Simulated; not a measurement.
**CuF2: density of states with PBEsol+U**

Crystal: CuF2.

```
Cu F
1.0
    -1.86640    1.86640    5.96693
     1.86640   -1.86640    5.96693
     1.86640    1.86640   -5.96693
Cu F
1 2
Direct
  0.00000 0.00000 0.00000
  0.00000 0.50000 0.50000
  0.50000 0.00000 0.50000
```

The cell comes from a database or a generator and needn't be the stable form of this composition.

* Program: an electronic-structure code
* Task: density of states
* Functional: PBEsol
* Potentials or basis: all-electron LAPW, scalar-relativistic
* Cutoff: 459 eV (chosen from the basis error)
* Basis error allowed: 0.002 eV/atom
* k mesh: 10 × 10 × 10
* Occupations: fermi-dirac, width 0.05 eV
* Spin: no spin polarisation
* Hubbard terms: Cu d U = 4 eV

The pressure is -0.8 GPa and the band gap on the k mesh is none (metal or under the smearing width).

Stress tensor (GPa, compression positive):
```
-1.19  0.00  0.00
 0.00 -1.19  0.00
 0.00  0.00 -0.01
```

Levels at points of the mesh, in eV from the Fermi level:
```
              k point  band 17  band 18  band 19  band 20  band 21  band 22
   (0.00, 0.00, 0.00)    -2.08    -2.08    -1.58     4.10     8.03     8.62
  (0.00, 0.00, -0.50)    -1.13    -1.13     1.82     8.04     9.22    10.10
  (0.00, -0.50, 0.00)    -1.20    -1.13    -0.22     7.14     7.50     9.26
(-0.50, -0.50, -0.50)    -2.08    -2.08    -1.58     4.81     5.78    11.74
```

States per cell in windows of 1 eV (zero at the Fermi level; states under -8 eV left out):
```
from (eV)  total
     -8.0   0.00
     -7.0   1.54
     -6.0   1.99
     -5.0   3.96
     -4.0   2.51
     -3.0   5.02
     -2.0   5.15
     -1.0   0.86
      0.0   0.64
      1.0   0.33
      2.0   0.00
      3.0   0.00
      4.0   0.24
```

Run time: 52 s on 2 threads of Arm Neoverse V2 (shared host), peak memory 1.2 GiB.

Caveat: U is the effective U less J, on atomic orbitals that reach past the spheres; an odd number of electrons without spin polarisation forces a metal; a magnetic or distorted state may lie lower; the run has no spin polarisation; U without spin polarisation on a metal has little footing; the density of states is complete only up to the lowest level of the last band computed.
